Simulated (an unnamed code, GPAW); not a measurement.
NaHF$_{2}$: GLLB-SC, run from Python

These are simulated results from GPAW 26.7.0, not measurements. The cell began as a measured structure and was relaxed with r2SCAN+rVV10 in plane waves (unnamed code). All runs are without spin polarisation.

The symmetry is R-3m (No. 166, trigonal); a = 3.395 Å, c = 13.708 Å in the conventional setting, 11.41 Å³ an atom. Around Na lie 6 F at 2.27 Å; around H lie 2 F at 1.13 Å; around F lie 1 H at 1.13 Å and 3 Na at 2.27 Å.

GLLB-SC is a model potential. Its fundamental gap is the Kohn-Sham gap plus a derivative discontinuity, which the script evaluates at the band edges among the listed k points. Its total energy isn't variational and serves nothing here.

Input script:

```python
import json
from ase import Atoms
from gpaw import GPAW, PW, FermiDirac

atoms = Atoms(['Na', 'H', 'F', 'F'],
              cell=[[1.69771607, 0.98017683, 4.56923893], [-1.69771607, 0.98017683, 4.56923893], [0.0, -1.96035367, 4.56923893]],
              scaled_positions=[[0.0, 0.0, 0.0], [0.5, 0.5, 0.5], [0.417238934, 0.417238934, 0.417238934], [0.582761066, 0.582761066, 0.582761066]],
              pbc=True)
calc = GPAW(mode=PW(400), xc='GLLBSC', kpts={'size': (6, 6, 6), 'gamma': True},
            occupations=FermiDirac(0.02), maxiter=100, legacy_gpaw=True, txt='gpaw.txt')
atoms.calc = calc
res = {'energy': atoms.get_potential_energy(force_consistent=True)}
res['electrons'] = calc.get_number_of_electrons()
res['k'] = calc.get_ibz_k_points().tolist()
res['levels'] = [calc.get_eigenvalues(kpt=i).tolist() for i in range(len(res['k']))]
points = [[0.0, 0.0, 0.0], [0.5, 0.5, 0.5], [0.802655, 0.197345, 0.5], [0.5, -0.197345, 0.197345], [0.5, 0.0, 0.0], [0.348672, -0.348672, 0.0], [0.651328, 0.0, 0.348672], [0.5, 0.0, 0.5]]
bands = calc.fixed_density(kpts=points, symmetry='off', nbands=round(res['electrons']) // 2 + 6, convergence={'bands': -2}, txt='bands.txt')
res['points'] = [bands.get_eigenvalues(kpt=i).tolist() for i in range(len(points))]
homo, lumo = bands.get_homo_lumo()
potential = calc.hamiltonian.xc.response.calculate_discontinuity_potential(homo, lumo)
res['discontinuity'] = bands.hamiltonian.xc.response.calculate_discontinuity(potential)
json.dump(res, open('results.json', 'w'))
print('free energy (eV):', round(res['energy'], 5))
```

Command: `python run.py`.

The log gpaw.txt, trimmed of paths, versions and times, then the last line on the terminal. An iter line gives the energy in eV and the logarithms of the changes of orbitals (plane waves alone) and density (c: converged):

```
___ ___ ___ _ _ _
 |   |   |_  | | | |

 | | | | | . | | | |

 |__ |  _|___|_____|  26.7.0
 |___|_|

Input parameters:
  kpts: {gamma: True,
         size: (6, 6, 6)}
  maxiter: 100
  mode: {ecut: 400.0,
         name: pw}
  occupations: {fixmagmom: False,
                name: fermi-dirac,
                width: 0.02}
  xc: GLLBSC

System changes: positions, numbers, cell, pbc, initial_charges, initial_magmoms

Initialize ...

species:
  Na:
    name:    Sodium
    Z:       11.0
    valence: 7
    core:    4
    charge:  0.0  # [|e|]
    compensation charges:
      type: gauss
      rc: 0.37  # [Å]
      lmax: 2
    cutoffs:
      filter: 2.17  # [Å]
      core: 2.51  # [Å]
    projectors
    | kind |    occ | energy [eV] | rcut [Å] |

    |------|--------|-------------|----------|

    |   3s |  1.000 |      -3.912 |    1.201 |

    |   2p |  6.000 |     -30.109 |    1.217 |

    |   3p |  0.000 |      -2.230 |    1.217 |

    |    s |        |      23.299 |    1.201 |

    |    d |        |       0.000 |    1.238 |

    Using partial waves for Na as LCAO basis

  H:
    name:    Hydrogen
    Z:       1.0
    valence: 1
    core:    0
    charge:  0.0  # [|e|]
    compensation charges:
      type: gauss
      rc: 0.15  # [Å]
      lmax: 2
    cutoffs:
      filter: 0.85  # [Å]
      core: 0.53  # [Å]
    projectors
    | kind |    occ | energy [eV] | rcut [Å] |

    |------|--------|-------------|----------|

    |   1s |  1.000 |     -10.450 |    0.476 |

    |    s |        |      16.761 |    0.476 |

    |    p |        |       0.000 |    0.476 |

    Using partial waves for H as LCAO basis

  F:
    name:    Fluorine
    Z:       9.0
    valence: 7
    core:    2
    charge:  0.0  # [|e|]
    compensation charges:
      type: gauss
      rc: 0.20  # [Å]
      lmax: 2
    cutoffs:
      filter: 1.14  # [Å]
      core: 0.74  # [Å]
    projectors
    | kind |    occ | energy [eV] | rcut [Å] |

    |------|--------|-------------|----------|

    |   2s |  2.000 |     -36.122 |    0.635 |

    |   2p |  5.000 |     -16.598 |    0.635 |

    |    s |        |      -8.911 |    0.635 |

    |    p |        |      10.613 |    0.635 |

    |    d |        |       0.000 |    0.635 |

    Using partial waves for F as LCAO basis

Reference energy: -9830.631966  # eV

Spin-paired calculation

Convergence criteria:
 Maximum [total energy] change in last 3 cyles: 0.0005 eV / valence electron
 Maximum integral of absolute [dens]ity change: 0.0001 electrons / valence electron
 Maximum integral of absolute [eigenst]ate change: 4e-08 eV^2 / valence electron
 Maximum number of scf [iter]ations: 100
 (Square brackets indicate name in SCF output, whereas a 'c' in
 the SCF output indicates the quantity has converged.)

Symmetries present (total): 4

  ( 1  0  0)  ( 0  1  0)  ( 0 -1  0)  (-1  0  0)
  ( 0  1  0)  ( 1  0  0)  (-1  0  0)  ( 0 -1  0)
  ( 0  0  1)  ( 0  0  1)  ( 0  0 -1)  ( 0  0 -1)

216 k-points: 6 x 6 x 6 Monkhorst-Pack grid + [1/12,1/12,1/12]
68 k-points in the irreducible part of the Brillouin zone
       k-points in crystal coordinates                weights
   0:     0.00000000    0.00000000    0.00000000          1/216
   1:     0.00000000    0.00000000    0.16666667          2/216
   2:     0.00000000    0.00000000    0.33333333          2/216
   3:     0.00000000    0.00000000    0.50000000          1/216
   4:     0.16666667   -0.16666667    0.00000000          2/216
   5:     0.16666667   -0.16666667    0.16666667          4/216
   6:     0.16666667   -0.16666667    0.33333333          4/216
   7:     0.16666667   -0.16666667    0.50000000          2/216
   8:     0.16666667    0.00000000   -0.33333333          4/216
   9:     0.16666667    0.00000000   -0.16666667          4/216
          ...
  67:     0.50000000    0.50000000    0.50000000          1/216

Wave functions: Plane wave expansion
  Cutoff energy: 400.000 eV
  Number of coefficients (min, max): 815, 843
  Pulay-stress correction: 0.000000 eV/Ang^3 (de/decut=0.000000)
  Using FFTW library
  ScaLapack parameters: grid=1x1, blocksize=None
  Wavefunction extrapolation:
    Improved wavefunction reuse through dual PAW basis

Occupation numbers: Fermi-Dirac:
  width: 0.0200  # eV

Eigensolver
   Davidson(niter=2)

Densities:
  Coarse grid: 24*24*24 grid
  Fine grid: 48*48*48 grid
  Total Charge: 0.000000

Density mixing:
  Method: separate
  Backend: msr1
  Linear mixing parameter: 0.05
  old densities: 10
  Width of damping distribution: 1.1
  Damping of long wavelength oscillations: 20

Hamiltonian:
  XC and Coulomb potentials evaluated on a 48*48*48 grid
  Using the GLLBSC Exchange-Correlation functional
  External potential:
    NoExternalPotential

XC parameters: GLLBSC functional being used consists of
  -----------------------------------------------------------------------
  | Weight | Module     | Description                                   |

  -----------------------------------------------------------------------
  |  1.000 | SCREENING  | GGA_X_PBE_SOL with 2 nearest neighbor stencil |

  |  1.000 | RESPONSE   | eps=0.0500 eV                                 |

  |  1.000 | XC         | GGA_C_PBE_SOL with 2 nearest neighbor stencil |

  -----------------------------------------------------------------------

Total number of cores used: 1

Number of atoms: 4
Number of atomic orbitals: 16
Number of bands in calculation: 16
Number of valence electrons: 22
Bands to converge: occupied

... initialized

Initializing position-dependent things.

Density initialized from atomic densities
Creating initial wave functions:
  16 bands from LCAO basis set
Positions:
   0 Na     0.000000    0.000000    0.000000    ( 0.0000,  0.0000,  0.0000)
   1 H      0.000000   -0.000000    6.853858    ( 0.0000,  0.0000,  0.0000)
   2 F      0.000000   -0.000000    5.719393    ( 0.0000,  0.0000,  0.0000)
   3 F     -0.000000   -0.000000    7.988324    ( 0.0000,  0.0000,  0.0000)

Unit cell:
           periodic     x           y           z      points  spacing
  1. axis:    yes    1.697716    0.980177    4.569239    24     0.1198
  2. axis:    yes   -1.697716    0.980177    4.569239    24     0.1198
  3. axis:    yes    0.000000   -1.960354    4.569239    24     0.1198

  Lengths:   4.972015   4.972015   4.972015
  Angles:   39.931011  39.931011  39.931011

Effective grid spacing dv^(1/3) = 0.1489

iter:   1   -18.544363
iter:   2   -19.313103   -1.65  -1.17
iter:   3   -16.133675   -1.13  -1.14
iter:   4   -14.522869   -1.27  -1.45
iter:   5   -14.717375   -1.61  -1.45
iter:   6   -14.385012   -2.56  -1.94
iter:   7   -14.720318   -2.52  -1.86
iter:   8   -14.821537   -2.77  -2.01
iter:   9   -15.009028   -3.14  -2.30
iter:  10   -14.975246   -4.29  -3.13
iter:  11   -14.981916   -5.04  -3.27
iter:  12   -14.977375c  -6.13  -3.92
iter:  13   -14.977995c  -7.16  -4.59c
iter:  14   -14.978054c  -8.03c -4.81c

Converged after 14 iterations.

Energy contributions relative to reference atoms: (reference = -9830.631966)

Kinetic:        +13.471692
Potential:      -10.480683
External:        +0.000000
XC:             -18.476396
Entropy (-ST):   -0.000000
Local:           +0.507332
SIC:             +0.000000
--------------------------
Free energy:    -14.978054
Extrapolated:   -14.978054

GLLBSC response reference energy: -7.52168 eV (from HOMO)

Showing only first 2 kpts
 Kpt  Band  Eigenvalues  Occupancy
  0     9     -7.82322    2.00000
  0    10     -7.52198    2.00000
  0    11      1.92103    0.00000
  0    12      8.38168    0.00000

  1     9     -7.83114    2.00000
  1    10     -7.53767    2.00000
  1    11      2.59453    0.00000
  1    12      8.57859    0.00000

Fermi level: -5.65991

Gap: 9.443 eV
Transition (v -> c):
  (s=0, k=0, n=10, [0.00, 0.00, 0.00]) -> (s=0, k=0, n=11, [0.00, 0.00, 0.00])
No difference between direct/indirect transitions

free energy (eV): -14.97805
```

The gap in the log is over the mesh alone; results.json adds the listed points. GLLB-SC gives a gap of 13.32 eV (9.443 eV Kohn-Sham over the listed points plus 3.875 eV discontinuity). On the same cell, plane-wave PBE (unnamed code, 8×8×8 k points and the special points) gives a gap of 7.14 eV and r2SCAN a gap of 7.88 eV; on shared hosts these took about 3.5 and 10 core-seconds on the 4-atom cell. Semilocal gaps usually lie below measured ones.
